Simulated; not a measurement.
# ZrPbO3 (Pm-3m): a series of runs, part 2 of 2

## Step 3: Relaxation of cell and atoms, r2SCAN+D3(BJ)

The input, input.yaml:

```yaml
crystal:
  lattice:
    - [4.208933, 0.0, 0.0]
    - [0.0, 4.208933, 0.0]
    - [0.0, 0.0, 4.208933]
  atoms:
    - { symbol: Pb, position: [0.5, 0.5, 0.5] }
    - { symbol: Zr, position: [0.0, 0.0, 0.0] }
    - { symbol: O, position: [0.0, 0.5, 0.0] }
    - { symbol: O, position: [0.0, 0.0, 0.5] }
    - { symbol: O, position: [0.5, 0.0, 0.0] }
hamiltonian:
  xc: r2scan
  pseudopotentials: { kind: paw }
  dispersion: d3bj
kpoints:
  mp_grid: { grid: [6, 6, 6] }
scf:
  occupations: { method: fermi_dirac, width: 0.05 }
output:
  forces: true
  stress: true
  eigenvalues: true
relax:
  f_tol: 0.01
  max_steps: 40
  cell: { stress_tol: 0.05 }
```

Potentials or basis: built-in PAW.

On the command line:

```console
> dft run input.yaml --threads 2 --pin off --max-ram 5632MiB --backend cpu --events-out ev --progress --plain --runs-dir out
```

The log of the run:

```text
Warning: the engine holds no damping parameters fitted to this dispersion correction and functional, so the run takes those fitted to r2scan beside the three-body term, which d3bj leaves out (hamiltonian.dispersion, under Limitations)
Warning: RAYON_NUM_THREADS=2 ignored (pool sized by the plan → 2); use --threads N
Engine: dft, aarch64-unknown-linux-gnu
Pseudopotentials: kind: paw
Pseudopotential: Pb, paw, valence charge 14, recommended cutoff 500 eV (meta_gga), Pb.paw
Pseudopotential: Zr, paw, valence charge 12, recommended cutoff 500 eV (meta_gga), Zr.paw
Pseudopotential: O, paw, valence charge 6, recommended cutoff 500 eV (meta_gga), O.paw
Functional definition: r2SCAN
  parameter k0 = 0.174
  parameter k1 = 0.065
  parameter a1 = 4.9479
  exchange = r2scan_x(k0 = k0, k1 = k1, a1 = a1)
  correlation = r2scan_c
Crystal: 5 atoms, lattice volume = 74.562 Å³
Basis set: ecut = 500 eV, 1863 PW (Γ), exchange–correlation on 128×128×128 points (64 copies of the dense FFT grid, shifted against one another)
Bands: 27, of which v1, the nominal top of the filled ones, is band 22 counted from 1 (21 counted from 0)
Symmetry: 48 space group operations
Space group: Pm-3m (ITA 221), of the structure as read, at distance tolerance 4.2e-5 Å
k-points: 20 of 216
Non-local potential: Pb, projectors of the file, l = 0: 2, l = 1: 2, l = 2: 2, l = 3: 2
Non-local potential: Zr, projectors of the file, l = 0: 3, l = 1: 2, l = 2: 2, l = 3: 2
Non-local potential: O, projectors of the file, l = 0: 2, l = 1: 2, l = 2: 1
PAW form: soft (Blöchl's): semilocal exchange-correlation on the pseudo side does not see the compensation charge
PAW frozen core: Pb, regenerated for the run's functional (the file was generated under x = pbe(κ = 0.804, μ = 0.2195149727645171), c = pbe(β = 0.06672455060314922))
PAW frozen core: Zr, regenerated for the run's functional (the file was generated under x = pbe(κ = 0.804, μ = 0.2195149727645171), c = pbe(β = 0.06672455060314922))
PAW frozen core: O, regenerated for the run's functional (the file was generated under x = pbe(κ = 0.804, μ = 0.2195149727645171), c = pbe(β = 0.06672455060314922))
PAW one-centre angular grid: Pb, 590 points (default); XC on 160 Gauss nodes
PAW one-centre angular grid: Zr, 590 points (default); XC on 160 Gauss nodes
PAW one-centre angular grid: O, 302 points (default); XC on 160 Gauss nodes
Initial density: superposition of atomic densities (neutral atoms: chi_scale 0, normalization atom), corrected by the library's trained network
Initial wavefunctions: pseudopotential atomic-orbital guess
Functional: x = r2scan, c = r2scan; τ floored in thin density (d = 2e-4 eV/Å³)
SCF iter   1: F=—  HF=-17827.587826 eV  |F-HF|=—  |Δ(HF+E_count)|=         —  Δρ=1.21e-2  dr2=1.32e-1  dr2_τ=2.07e-1  ethr=1.77e-3  ⟨swp⟩=6.3  Hψ=2353  notcnv=0
[... 67 lines left out ...]
  E_nonlocal   = 567.487134
  E_hartree    = 895.363058
  E_xc         = -588.280641
  E_vxc        = -678.285884  (∫ρ·V_xc dr)
  E_paw        = -13878.260564  (= ΣΔE_a)
  E_vpaw       = -524.625616  (= ΣTr[D̂ρ^β])
  E_aug_tail   = 0.002917  (compensation charges beyond the density's cutoff)
  E_vtau       = 43.427351  (kinetic-family band-sum trace: ∫τ·v_τ [+ j·A + Jᵃ·Aᵃ] dr)
  E_ewald      = -3473.536682
  E_disp       = -0.598288  (pairwise vdW)
  E_core_change = 0.704938  (= ΣΔE_core)
  E_smearing   = -0.000000  (= −TS)
  E_closure    = -0.000000  (closes the sum)
  Σ components = -17827.699032   (vs F -17827.699032, Δ=0.00e0)
--- Forces (eV/Å), atoms counted from 1 ---
  atom   1  Pb    -0.00000000     0.00000000    -0.00000000
  atom   2  Zr     0.00000000     0.00000000     0.00000000
  atom   3  O     -0.00000000    -0.00000000     0.00000000
  atom   4  O      0.00000000    -0.00000000     0.00000000
  atom   5  O     -0.00000000    -0.00000000    -0.00000000
  max |Σ_I F_I| component: 2.45e-29 eV/Å
--- Stress (GPa, compression-positive) ---
       -0.001030       0.000000       0.000000
        0.000000      -0.001030      -0.000000
        0.000000       0.000000      -0.001030
  P = ⅓ Tr σ = -0.0010 GPa (-0.010 kbar)
--- Band table (eV; the first three rows and the last of 20) ---
  k-point 0: bands = ["-38.9877", "-16.4589", "-16.4589", "-16.4589", "-8.3693", "-7.9547", "-7.9547", "-6.9056", "-6.9056", "-6.9056", "-6.8174", "-6.8174", "3.2153", "6.8663", "6.8663", "6.8663", "8.3427", "8.3427", "8.3427", "8.9529", "8.9529", "8.9529", "13.6644", "13.6644", "13.6644", "16.4027", "16.4027"]
  k-point 1: bands = ["-38.9867", "-16.5464", "-16.4571", "-16.4571", "-8.2659", "-7.9255", "-7.7620", "-6.9103", "-6.9103", "-6.9051", "-6.8492", "-6.7960", "2.9673", "6.8947", "6.8947", "7.0051", "8.1752", "8.1752", "8.2828", "8.3767", "8.9135", "8.9135", "13.6756", "14.1621", "14.1621", "15.0888", "16.2626"]
  k-point 2: bands = ["-38.9846", "-16.7116", "-16.4535", "-16.4535", "-8.1559", "-7.8614", "-7.3090", "-6.9198", "-6.9198", "-6.9185", "-6.9042", "-6.6943", "2.5613", "6.0923", "6.9129", "6.9129", "7.9051", "7.9051", "8.1677", "8.7606", "8.9035", "8.9035", "13.2343", "13.6982", "14.9039", "14.9039", "16.2556"]
  k-point 19: bands = ["-38.9752", "-16.7708", "-16.7708", "-16.7708", "-7.2651", "-7.2651", "-7.2651", "-6.8799", "-6.8799", "-6.3421", "-6.3421", "-6.3421", "3.5007", "4.8503", "4.8503", "4.8503", "5.3871", "5.3871", "5.8650", "9.3627", "9.3627", "9.3627", "15.5932", "15.5932", "15.5932", "17.2092", "17.2092"]
--- Relaxed structure (4 steps of the walk, 4 accepted, 1 SCFs on fresh bases) ---
  F+E_penalty+E_count = -17827.69903245 eV   max|allowed force component| = 1.613e-29 eV/Å   (the final SCF, on the basis selected at the relaxed cell)
  cell:  # Å, volume = 71.3942 Å³
    - [4.148467759219968, -9.007734844061134e-34, 0.0]
    - [-2.5879683627703477e-34, 4.148467759219968, 0.0]
    - [0.0, 0.0, 4.148467759219968]
  atoms:
    - { symbol: Pb, position: [0.5, 0.5, 0.5] }
    - { symbol: Zr, position: [-3.4318613725288565e-36, 1.9065896512816144e-37, 2.859884477068078e-37] }
    - { symbol: O, position: [-5.338451023966532e-36, 0.5, -1.1439537908896563e-36] }
    - { symbol: O, position: [-1.6777988933005282e-35, 8.293664983966307e-36, 0.5] }
    - { symbol: O, position: [0.5, 6.67306378014447e-37, 2.8598844773455235e-37] }
```

Wall time 17 s (2 threads of Arm Neoverse V1, shared host); peak memory 0.52 GiB.

Results:

- Free energy: -17827.6990 eV
- Relaxed volume: 14.28 Å³/atom
- Relaxed cell: a = 4.148 Å, b = 4.148 Å, c = 4.148 Å, α = 90.00°, β = 90.00°, γ = 90.00°
- Space group after relaxing (to 0.05 Å): Pm-3m (No. 221)
- Energy gained by relaxing: 14.1 meV/atom
- Ionic steps: 5
- Pressure after relaxing: 0.0 GPa
- Band gap on the k mesh: 2.88 eV, indirect (least direct gap 2.89 eV)

Step by step:
```
step  energy change (eV)  largest force (eV/Å)  volume (Å³)
   1              0.0000                0.0000        74.56
   2             -0.0518                0.0000        69.76
   3             -0.0719                0.0000        71.51
   4             -0.0720                0.0000        71.39
   5             -0.0706                0.0000        71.39
```

Final structure:
```yaml
crystal:
  lattice:
    - [4.14847, 0.00000, 0.00000]
    - [0.00000, 4.14847, 0.00000]
    - [0.00000, 0.00000, 4.14847]
  atoms:
    - { symbol: Pb, position: [0.50000, 0.50000, 0.50000] }
    - { symbol: Zr, position: [0.00000, 0.00000, 0.00000] }
    - { symbol: O, position: [0.00000, 0.50000, 0.00000] }
    - { symbol: O, position: [0.00000, 0.00000, 0.50000] }
    - { symbol: O, position: [0.50000, 0.00000, 0.00000] }
```

Caveat: the plane-wave basis is chosen anew once the cell has moved, so the energies of steps on either side of that aren't comparable; spin-orbit coupling is left out, which as a rule narrows the gap of such compounds by several tenths of an eV; the PAW data sets come from PBE, with cores solved anew for the run's functional, which leaves a small shift of forces and pressure; the dispersion damping was fitted for another functional or another form of the correction.

## Step 4: Relaxation of cell and atoms, r2SCAN+D3(BJ)-ATM

Edit input.yaml of step 3 so:

```diff
@@ -14,3 +14,3 @@
   pseudopotentials: { kind: paw }
-  dispersion: d3bj
+  dispersion: d3bjatm
 kpoints:
```

On the command line:

```console
> dft run input.yaml --threads 2 --pin off --max-ram 5632MiB --backend cpu --events-out ev --progress --plain --runs-dir out
```

It took 18 s on 2 threads of Arm Neoverse V1, shared host; peak memory 0.52 GiB.

Results (log left out):

| Property | Result |
| --- | --- |
| Free energy | -17827.6144 eV |
| Relaxed volume | 14.31 Å³/atom |
| Relaxed cell | a = 4.151 Å, b = 4.151 Å, c = 4.151 Å, α = 90.00°, β = 90.00°, γ = 90.00° |
| Space group after relaxing (to 0.05 Å) | Pm-3m (No. 221) |
| Energy gained by relaxing | 12.8 meV/atom |
| Ionic steps | 5 |
| Pressure after relaxing | 0.0 GPa |
| Band gap on the k mesh | 2.87 eV, indirect (least direct gap 2.89 eV) |

The path:
```
step  energy change (eV)  largest force (eV/Å)  volume (Å³)
   1              0.0000                0.0000        74.56
   2             -0.0469                0.0000        69.98
   3             -0.0652                0.0000        71.65
   4             -0.0653                0.0000        71.55
   5             -0.0640                0.0000        71.55
```

Final structure:
```
CELL_PARAMETERS angstrom
4.15140 0.00000 0.00000
0.00000 4.15140 0.00000
0.00000 0.00000 4.15140
ATOMIC_POSITIONS crystal
Pb 0.50000 0.50000 0.50000
Zr 0.00000 0.00000 0.00000
O 0.00000 0.50000 0.00000
O 0.00000 0.00000 0.50000
O 0.50000 0.00000 0.00000
```

Levels at points of the mesh, in eV from the valence-band top:
```tsv
k point	band 19	band 20	band 21	band 22	band 23	band 24	band 25	band 26
(0.00, 0.00, 0.00)	-1.04	-0.44	-0.44	-0.44	4.27	4.27	4.27	7.00
(0.00, 0.00, -0.50)	-1.27	-0.48	-0.48	-0.02	2.87	4.31	5.61	5.61
(0.00, -0.50, -0.50)	-2.05	-1.57	-0.82	0.00	4.86	4.93	4.93	6.46
(-0.50, -0.50, -0.50)	-3.52	-0.03	-0.03	-0.03	6.19	6.19	6.19	7.80
```

Caveat: the plane-wave basis is chosen anew once the cell has moved, so the energies of steps on either side of that aren't comparable; spin-orbit coupling is left out, which as a rule narrows the gap of such compounds by several tenths of an eV; the PAW data sets come from PBE, with cores solved anew for the run's functional, which leaves a small shift of forces and pressure. A k mesh can miss the band edges.

## Step 5: Overview

| level | gap on the mesh (eV) | pressure (GPa) | relaxed volume (Å³/atom) |
| --- | --- | --- | --- |
| r2SCAN | 2.85 | 0.0 | 14.39 |
| r2SCAN+D3(BJ) | 2.88 | 0.0 | 14.28 |
| r2SCAN+D3(BJ)-ATM | 2.87 | 0.0 | 14.31 |

Alike in all rows: task relaxation of cell and atoms; potentials or basis built-in PAW; no spin polarisation; cell relaxed; k mesh 6 × 6 × 6; cutoff (eV) 500; smearing fermi-dirac 0.05 eV.

Caveats: the plane-wave basis is chosen anew once the cell has moved, so the energies of steps on either side of that aren't comparable; spin-orbit coupling is left out, which as a rule narrows the gap of such compounds by several tenths of an eV; the PAW data sets come from PBE, with cores solved anew for the run's functional, which leaves a small shift of forces and pressure; the dispersion damping was fitted for another functional or another form of the correction (some runs).

Total energies depend on the potentials used, so only differences within one code and one set of settings carry meaning.
